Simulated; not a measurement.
Density of states of NbSb₂ (C2/m, a = 10.283 Å, b = 3.677 Å, c = 8.401 Å, α = 90.00°, β = 120.08°, γ = 90.00°), in states per eV and primitive cell, averaged over bins of 0.5 eV. Computed with an electronic-structure code, DFT r2SCAN, scalar-relativistic, plane waves, PAW.

Settings: cutoff 500 eV, Γ-centred mesh 10×10×6 on the computed 6-atom cell, Gaussian smearing of 0.10 eV; no spin polarisation.

The cell is relaxed at this level. The states (both spins) are summed by tetrahedra on a 15×15×9 mesh at the self-consistent density. Energies are bin centres; the table starts no lower than −8 eV and ends at 6 eV, or lower where the solved bands end.

It is a metal at this level.

```
E − E_F (eV) total Nb 4d Sb 5p Sb 5s Nb 5s
       -7.80   0.74   0.10   0.06   0.56   0.01
       -7.30   0.02   0.00   0.00   0.01   0.00
       -6.80   0.00   0.00   0.00   0.00   0.00
       -6.30   0.00   0.00   0.00   0.00   0.00
       -5.80   0.60   0.09   0.42   0.01   0.06
       -5.30   3.08   0.53   2.21   0.10   0.18
       -4.80   3.03   0.56   2.07   0.17   0.17
       -4.30   2.85   0.56   1.93   0.21   0.10
       -3.80   2.70   0.57   1.80   0.18   0.10
       -3.30   3.46   0.94   2.10   0.23   0.13
       -2.80   4.24   1.37   2.48   0.21   0.10
       -2.30   5.35   2.07   2.91   0.18   0.08
       -1.80   6.80   3.34   3.11   0.14   0.05
       -1.30   5.76   2.96   2.51   0.09   0.05
       -0.80   4.39   2.42   1.79   0.06   0.02
       -0.30   1.68   1.04   0.57   0.03   0.00
        0.20   1.01   0.73   0.22   0.04   0.00
        0.70   3.15   2.29   0.58   0.16   0.02
        1.20   3.81   2.23   1.10   0.30   0.04
        1.70   5.11   3.03   1.23   0.60   0.05
        2.20   4.57   2.71   1.14   0.46   0.07
        2.70   5.19   2.87   1.55   0.41   0.10
        3.20   3.91   1.56   1.79   0.23   0.07
        3.70   3.50   1.25   1.72   0.13   0.09
        4.20   4.77   1.47   2.54   0.11   0.18
        4.70   5.04   1.32   2.69   0.11   0.33
        5.20   4.31   0.92   2.23   0.10   0.46
        5.70   2.18   0.26   0.70   0.07   0.48
```

The columns after the total are the main Löwdin projections on the occupied valence shells of the potentials; 2 others are left out. The rest of the total lies in those, in shells that are empty in the free atom, which aren't projected, and between the atoms.

Spin-orbit coupling is left out, which matters for the bands of heavy elements.

Cost: 1 run of about 8.5 core-minutes, on Intel Xeon Platinum 8259CL (Skylake/Cascade Lake) (shared hosts).